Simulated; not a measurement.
The system is TiS2.

```xyz
3
Lattice="3.4120 0.0000 0.0000 -1.7060 2.9549 0.0000 0.0000 0.0000 5.6950" Properties=species:S:1:pos:R:3 pbc="T T T"
Ti    0.0000    0.0000    0.0000
S     1.7060    0.9850    4.2713
S     0.0000    1.9699    1.4238
```

```yaml
Program: an electronic-structure code
Task: relaxation of cell and atoms
Functional: PBEsol
Dispersion: D3(BJ)
Potentials_or_basis: built-in PAW
Cutoff: "420 eV (not typed: the program's choice for these potentials)"
k_mesh: 9 × 9 × 5
Occupations: fermi-dirac, width 0.05 eV
Spin: no spin polarisation
```

At the start: volume 19.14 Å³/atom.

Problem. Where does the relaxation end?

Solution. It ends after 7 steps and the volume is 16.74 Å³/atom (-12.6 %); space group P-3m1 (No. 164, to 0.05 Å).

The path:
```csv
step,energy change (eV),largest force (eV/Å),volume (Å³)
1,0.0000,0.2588,57.42
2,-0.1242,0.3113,50.13
3,-0.1359,0.0609,50.14
4,-0.1362,0.0125,50.15
5,-0.1362,0.0010,50.26
6,-0.1362,0.0030,50.21
7,-0.1357,0.0032,50.21
```

Final structure:
```yaml
crystal:
  lattice:
    - [3.29479, 0.00000, 0.00000]
    - [-1.64739, 2.85337, 0.00000]
    - [0.00000, 0.00000, 5.34062]
  atoms:
    - { symbol: Ti, position: [0.00000, 0.00000, 0.00000] }
    - { symbol: S, position: [0.66667, 0.33333, 0.73098] }
    - { symbol: S, position: [0.33333, 0.66667, 0.26902] }
```

Caveat: the plane-wave basis is chosen anew once the cell has moved, so the energies of steps on either side of that aren't comparable; the volume moved by -13 % from the deposited cell, more than functionals usually miss; pairwise dispersion overbinds metals, which lowers pressure and volume; the PAW data sets come from PBE, with cores solved anew for the run's functional, which leaves a small shift of forces and pressure.

Cost: the PBEsol+D3(BJ) cell relaxation behind this (3 atoms in its input) took 3.1 s of wall time on 2 threads of AMD EPYC 9R45 (Zen 5), with a peak memory of 0.44 GiB. The command was `dft run input.yaml --threads 2 --pin off --max-ram 5632MiB --backend cpu --events-out ev --progress --plain --runs-dir out`. The host was shared, so the time is rough. The program was a development build.
